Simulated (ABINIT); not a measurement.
Runs of ABINIT 10.8.3 (patched build) on GaAs. It takes space group P6_3mc (No. 186, hexagonal). The conventional cell has a = 3.994 Å, b = 3.994 Å, c = 6.586 Å, α = 90.00°, β = 90.00°, γ = 120.00°. Around As (site symmetry 3m) lie 4 Ga at 2.45 to 2.46 Å. Around Ga (site symmetry 3m) lie 4 As at 2.45 to 2.46 Å. Measurements of this composition are mostly on another form, of space group No. 216.

| task | level | potentials or basis | k mesh | cutoff (eV) | smearing | fine-grid cutoff | mesh quality | gap on the mesh (eV) | pressure (GPa) | largest force (eV/Å) |
| --- | --- | --- | --- | --- | --- | --- | --- | --- | --- | --- |
| single point | PBE | JTH PAW PBE v2.0 | 3 × 3 × 2 | 463 | fermi-dirac 0.05 eV | 925.187 eV | coarse | 0.45 | 3.3 | 0.07 |
| single point | PBE | JTH PAW PBE v2.0 | 10 × 10 × 5 | 463 | fermi-dirac 0.05 eV | 925.187 eV | not flagged | 0.46 | 2.7 | 0.02 |
| band structure | WC | JTH PAW PBE v2.0 sp | 8 × 8 × 4 | 463 | fermi-dirac 0.05 eV | 925.187 eV | not flagged | 0.36 | (b) | 0.01 |
| Berry-phase polarisation | PBE | PseudoDojo NC SR PBE v0.4.1 standard | 5 × 5 × 3 | 1034 | fixed | - | coarse | - | - | 0.02 |
| single point | LDA | JTH PAW LDA v2.0 | 6 × 6 × 3 | 463 | fermi-dirac 0.05 eV | 925.187 eV | not flagged | (a) | (c) | 0.01 |

Alike in all rows: no spin polarisation; cell as given.

**Question.** Estimate the missing entries.

**Answer.** (a) 0.23; (b) -0.2; (c) -2.5.

Caveats: some runs use coarse meshes; an odd mesh through Γ misses points on the zone boundary, where band edges often lie (some runs); the PAW data sets were made with another functional, which shifts forces and pressure a little (some runs); this set keeps more shells in the core, which shifts pressures and gaps (some runs).

A k mesh can miss the band edges, and the runs leave out spin-orbit coupling on As, Ga.

The runs don't all hold the same shells in valence.

Cost: 5 timed runs behind this (inputs of 4 atoms) took 17 s to 35 min of wall time each (median 1.7 min), on one thread of Arm Neoverse V1 or Arm Neoverse V2. Among them: LDA single point, 33 s; PBE single point (2 runs), 17 s to 1.7 min each; WC band structure, 1.8 min. Launch command: `abinit run.abi > log 2>&1`. Each time covers all that its run computed. The hosts were shared with other jobs, which can slow a run.
